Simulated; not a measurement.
# SnS2: a single-point run

Wanted: a converged single-point run for SnS2, and a check of what comes out. The structure is shown as the input types it.

Program: an electronic-structure code. Level of theory: density functional or hybrid calculation with the settings of its input, plane waves (as first typed). These are calculated values, not measurements.

## 1. Starting point

It takes space group P6_3mc (No. 186, hexagonal). Conventional cell: a = 3.661 Å, b = 3.661 Å, c = 11.940 Å, α = 90.00°, β = 90.00°, γ = 120.00°. Around Sn (site symmetry 3m) lie 6 S at 2.57 Å. S (site symmetry 3m) is surrounded by 3 Sn at 2.57 Å.

As a file:

```
CELL_PARAMETERS angstrom
3.66087 0.00000 0.00000
-1.83043 3.17041 0.00000
0.00000 0.00000 11.93995
ATOMIC_POSITIONS crystal
Sn 0.33333 0.66667 0.62504
Sn 0.66667 0.33333 0.12504
S 0.66667 0.33333 0.74761
S 0.33333 0.66667 0.24761
S 0.00000 0.00000 0.00236
S 0.00000 0.00000 0.50236
```

## 2. The calculation

The input, input.yaml:

```yaml
crystal:
  lattice:
    - [3.6608685894, 0.0, 0.0]
    - [-1.8304342947, 3.1704051983, 0.0]
    - [0.0, 0.0, 11.9399500429]
  atoms:
    - { symbol: Sn, position: [0.3333333333, 0.6666666667, 0.6250356553] }
    - { symbol: Sn, position: [0.6666666667, 0.3333333333, 0.1250356553] }
    - { symbol: S, position: [0.6666666667, 0.3333333333, 0.7476054851] }
    - { symbol: S, position: [0.3333333333, 0.6666666667, 0.2476054851] }
    - { symbol: S, position: [0.0, 0.0, 0.0023608594] }
    - { symbol: S, position: [0.0, 0.0, 0.5023608594] }
kpoints:
  mp_grid: { grid: [6, 6, 2] }
hamiltonian:
  xc: pbe
scf:
  occupations: { method: fixed }
  n_extra_bands: 5
  max_iter: 92
output:
  forces: true
  stress: true
  eigenvalues: true
basis:
  ecutwfc: 160
```

The run is started by

```
$ dft run input.yaml --threads 4 --pin off --max-ram 4608MiB --backend cpu --events-out ev --progress --plain --runs-dir out
```

Q: Will this input give a usable result? If not, why, and what should change?

The program finished normally, with warnings (cutoff below recommended). Its log warns: «basis.ecutwfc = 160 eV is below the records' recommended 420 eV ...»

In the input, basis.ecutwfc is 160. The cutoff lies far under what these potentials need. The potentials' recommended cutoff is 420 eV.

Run again and compare: delete basis.ecutwfc (the default then holds).

Timing: of two timed runs behind this (inputs of 6 atoms), the shorter took 1.6 s of wall time and the longer 3.6 s, on 4 threads of Intel Xeon at 2.5 GHz (Skylake/Cascade Lake). For example: PBE single point, 3.6 s. The hosts were shared with other jobs. The program was a development build.
